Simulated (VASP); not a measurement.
# InP: heating by molecular dynamics

InP, F-43m (no. 216), 24 atoms in the cell. PBEsol, molecular dynamics; PAW potentials In, P (PBE set).

Ensemble: ramp; Target temperature (K): 300; Final target temperature (K): 1500; Thermostat: Langevin, friction 10/ps.

## Input

INCAR:
```
SYSTEM = InP
GGA = PS ; PREC = Normal
ENCUT = 260 ; EDIFF = 1E-5
NELMIN = 4 ; NELM = 60
ALGO = Normal ; LREAL = Auto
LASPH = .TRUE. ; ISMEAR = 0
SIGMA = 0.05 ; ISYM = 0
LWAVE = .FALSE. ; LCHARG = .FALSE.
IBRION = 0 ; NSW = 195
POTIM = 2.0 ; TEBEG = 300
TEEND = 1500 ; ISIF = 2
RANDOM_SEED = 877172 0 0 ; MDALGO = 3
LANGEVIN_GAMMA = 10 10 ; KPAR = 2
NCORE = 4
```

KPOINTS:
```
k-points
0
Monkhorst-Pack
  2 2 1
```

POSCAR:
```
InP
1.0
    0.0000000000      5.8610000000      5.8610000000
    5.8610000000      0.0000000000      5.8610000000
    8.7915000000      8.7915000000      0.0000000000
In P
12 12
Direct
    0.0000000000      0.0000000000      0.0000000000
    0.0000000000      0.0000000000      0.3333333333
    0.0000000000      0.0000000000      0.6666666667
    0.0000000000      0.5000000000      0.0000000000
    0.0000000000      0.5000000000      0.3333333333
    0.0000000000      0.5000000000      0.6666666667
    0.5000000000      0.0000000000      0.0000000000
    0.5000000000      0.0000000000      0.3333333333
    0.5000000000      0.0000000000      0.6666666667
    0.5000000000      0.5000000000      0.0000000000
    0.5000000000      0.5000000000      0.3333333333
    0.5000000000      0.5000000000      0.6666666667
    0.3750000000      0.3750000000      0.2500000000
    0.3750000000      0.3750000000      0.5833333333
    0.3750000000      0.3750000000      0.9166666667
    0.3750000000      0.8750000000      0.2500000000
    0.3750000000      0.8750000000      0.5833333333
    0.3750000000      0.8750000000      0.9166666667
    0.8750000000      0.3750000000      0.2500000000
    0.8750000000      0.3750000000      0.5833333333
    0.8750000000      0.3750000000      0.9166666667
    0.8750000000      0.8750000000      0.2500000000
    0.8750000000      0.8750000000      0.5833333333
    0.8750000000      0.8750000000      0.9166666667
```

Commands:
```
cat potpaw_PBE.64/In/POTCAR potpaw_PBE.64/P/POTCAR > POTCAR
mpirun -np 8 vasp_std > vasp.out
```

## Result

- Mean temperature (K): 674
- Rise of the mean potential energy above the start (meV/atom): 78.2
- Mean pressure (GPa): 3.19
- Electronic steps per ionic step after the first: 5.7

Course of the run:

| Time (fs) | Temperature (K) | Potential energy less the first (meV/atom) |
|---|---|---|
| 2 | 313 | 0.0 |
| 32 | 143 | 36.8 |
| 60 | 333 | 20.3 |
| 90 | 296 | 37.6 |
| 122 | 386 | 42.9 |
| 152 | 417 | 46.6 |
| 182 | 507 | 57.4 |
| 210 | 462 | 82.6 |
| 240 | 958 | 64.9 |
| 270 | 980 | 100.8 |
| 302 | 1160 | 112.9 |
| 332 | 1193 | 144.4 |
| 360 | 1197 | 164.4 |
| 390 | 1403 | 165.9 |

REPORT:
```
MDALGO =   3
        LANGEVIN_GAMMA =    10.000   10.000
               SCALING =       0
                 CNEXP =     9.000   14.000
           RANDOM_SEED =            877172                0                0

   original number of atomic DOF:         72
   number of independent constraints:      0
   number of active DOF:                  72

========================================
         MD step No.       1
========================================

  Atomic velocities initialized by STEP_tb

  >Energies
                    E_tot             E_pot             E_kin               EPS                ES
   e_b>   -0.10706477E+03   -0.10803446E+03    0.96968833E+00    0.00000000E+00    0.00000000E+00

  >Temperature
               T_sim     T_inst
   tmprt>    306.154    312.575

           RANDOM_SEED =            877172              288                0

[... steps left out ...]

========================================
         MD step No.     195
========================================

  >Energies
                    E_tot             E_pot             E_kin               EPS                ES
   e_b>   -0.99700035E+02   -0.10405249E+03    0.43524507E+01    0.00000000E+00    0.00000000E+00

  >Temperature
               T_sim     T_inst
   tmprt>   1500.000   1402.994

           RANDOM_SEED =            877172            28224                0
```

OSZICAR:
```
N       E                     dE             d eps       ncg     rms          rms(c)
DAV:   1     0.275485107848E+03    0.27549E+03   -0.23029E+04   244   0.720E+02
DAV:   2    -0.833683123466E+02   -0.35885E+03   -0.34161E+03   286   0.153E+02
DAV:   3    -0.112227415730E+03   -0.28859E+02   -0.28551E+02   296   0.462E+01
DAV:   4    -0.113076294511E+03   -0.84888E+00   -0.84341E+00   312   0.865E+00
DAV:   5    -0.113098209149E+03   -0.21915E-01   -0.21882E-01   320   0.139E+00    0.207E+01
DAV:   6    -0.108859360192E+03    0.42388E+01   -0.81179E+00   280   0.605E+00    0.126E+01
DAV:   7    -0.108108339388E+03    0.75102E+00   -0.37113E+00   304   0.396E+00    0.300E+00
DAV:   8    -0.108035487078E+03    0.72852E-01   -0.52653E-01   272   0.173E+00    0.139E+00
DAV:   9    -0.108035825508E+03   -0.33843E-03   -0.45026E-02   296   0.669E-01    0.406E-01
DAV:  10    -0.108034217523E+03    0.16080E-02   -0.34379E-03   304   0.163E-01    0.164E-01
DAV:  11    -0.108034362602E+03   -0.14508E-03   -0.41798E-04   320   0.519E-02    0.106E-01
DAV:  12    -0.108034463914E+03   -0.10131E-03   -0.13618E-04   264   0.348E-02    0.215E-02
[... left out ...]
[... last step whole ...]
       N       E                     dE             d eps       ncg     rms          rms(c)
DAV:   1    -0.104047331009E+03   -0.50267E-01   -0.10453E-01   244   0.203E+00    0.427E-01
DAV:   2    -0.104052741542E+03   -0.54105E-02   -0.60532E-02   267   0.643E-01    0.216E-01
DAV:   3    -0.104052631942E+03    0.10960E-03   -0.12869E-03   304   0.135E-01    0.125E-01
DAV:   4    -0.104052520847E+03    0.11109E-03   -0.19250E-04   296   0.438E-02    0.877E-02
DAV:   5    -0.104052488617E+03    0.32230E-04   -0.13058E-04   288   0.313E-02    0.463E-02
DAV:   6    -0.104052486072E+03    0.25452E-05   -0.15027E-05   152   0.129E-02
    195 T=  1403. E= -.99700035E+02 F= -.10405249E+03 E0= -.10405249E+03  EK= 0.43525E+01 SP= 0.00E+00 SK= 0.00E+00
```

Limits: 390 fs of 24 atoms are too short for converged averages.

VASP 6.6.1 took 1178 s on 8 cores (Intel Xeon Platinum 8259CL @ 2.50GHz (Skylake/Cascade Lake)), a shared host.
